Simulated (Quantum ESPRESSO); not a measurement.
A calculation with Quantum ESPRESSO 7.5 of SrGeO3 (native input, structure typed inline):

The input pw.in:

```
&CONTROL
  calculation = 'scf'
  prefix = 'pwscf'
  outdir = './tmp'
  pseudo_dir = './pseudo'
  tprnfor = .true.
  tstress = .true.
  disk_io = 'nowf'
/
&SYSTEM
  ibrav = 0
  nat = 5
  ntyp = 3
  ecutwfc = 55
  ecutrho = 440
  nbnd = 30
  occupations = 'smearing'
  smearing = 'fd'
  degauss = 0.00367493
/
&ELECTRONS
  conv_thr = 1d-09
  electron_maxstep = 120
  mixing_beta = 0.5
/
ATOMIC_SPECIES
Sr    87.6200 Sr_pbe_v1.uspp.F.UPF
Ge    72.6300 ge_pbe_v1.4.uspp.F.UPF
O     15.9990 O.pbe-n-kjpaw_psl.0.1.UPF
CELL_PARAMETERS angstrom
   3.8568100000    0.0000000000    0.0000000000
   0.0000000000    3.8568100000    0.0000000000
   0.0000000000    0.0000000000    3.8568100000
ATOMIC_POSITIONS crystal
Sr     0.0000000000    0.0000000000    0.0000000000
Ge     0.5000000000    0.5000000000    0.5000000000
O      0.0000000000    0.5000000000    0.5000000000
O      0.5000000000    0.0000000000    0.5000000000
O      0.5000000000    0.5000000000    0.0000000000
K_POINTS automatic
7 7 7 0 0 0
```

Potentials or basis: SSSP 1.3 efficiency PBE.

Launch:

```sh
$ OMP_NUM_THREADS=1 pw.x -in pw.in > pw.out
```

The cell comes from a database or a generator and needn't be the stable form of this composition.

Question: Write the same calculation in another form: ASE script, Cartesian positions.

Answer: As run:

Contents of run.py:

```python
import numpy as np
from ase.calculators.espresso import Espresso, EspressoProfile
from ase.io import read

atoms = read('SrGeO3.xyz')

input_data = {
    'control': {'calculation': 'scf', 'prefix': 'pwscf', 'outdir': './tmp', 'tprnfor': True, 'tstress': True, 'disk_io': 'nowf'},
    'system': {'ecutwfc': 55.0, 'ecutrho': 440.0, 'nbnd': 30, 'occupations': 'smearing', 'smearing': 'fd', 'degauss': 0.00367493},
    'electrons': {'conv_thr': 1e-09, 'electron_maxstep': 120, 'mixing_beta': 0.5},
}
pseudopotentials = {'Ge': 'ge_pbe_v1.4.uspp.F.UPF', 'Sr': 'Sr_pbe_v1.uspp.F.UPF', 'O': 'O.pbe-n-kjpaw_psl.0.1.UPF'}
profile = EspressoProfile(command='pw.x', pseudo_dir='pseudo')
dft = Espresso(profile=profile, input_data=input_data, pseudopotentials=pseudopotentials, kpts=(7, 7, 7), koffset=(0, 0, 0))
atoms.calc = dft

print(f'energy {atoms.get_potential_energy():.8f} eV')
print('forces (eV/A)')
print(np.round(atoms.get_forces(), 6))
print('stress (eV/A^3, Voigt)')
print(np.round(atoms.get_stress(), 8))
print(f'Fermi level {dft.get_fermi_level():.4f} eV')
```

Contents of SrGeO3.xyz:

```xyz
5
Lattice="3.8568100000 0.0000000000 0.0000000000 0.0000000000 3.8568100000 0.0000000000 0.0000000000 0.0000000000 3.8568100000" Properties=species:S:1:pos:R:3 pbc="T T T"
Sr     0.0000000000      0.0000000000      0.0000000000
Ge     1.9284050000      1.9284050000      1.9284050000
O      0.0000000000      1.9284050000      1.9284050000
O      1.9284050000      0.0000000000      1.9284050000
O      1.9284050000      1.9284050000      0.0000000000
```

Potentials or basis: SSSP 1.3 efficiency PBE.

Launch:

```console
$ OMP_NUM_THREADS=1 python run.py
```

Both were run:

|  | native input, structure typed inline | ASE script, Cartesian positions |
| --- | --- | --- |
| Pressure | -0.5 GPa | -0.5 GPa |
| Band gap on the k mesh | none (metal or under the smearing width) | none (metal or under the smearing width) |

Keys that steer only the numerical path or the files written may differ.

Run times: of two timed runs behind this (PBE single point; inputs of 5 atoms), the shorter needed 42 s of wall time and the longer 44 s, on one thread of Arm Neoverse V1. The hosts were shared, so the times are rough.
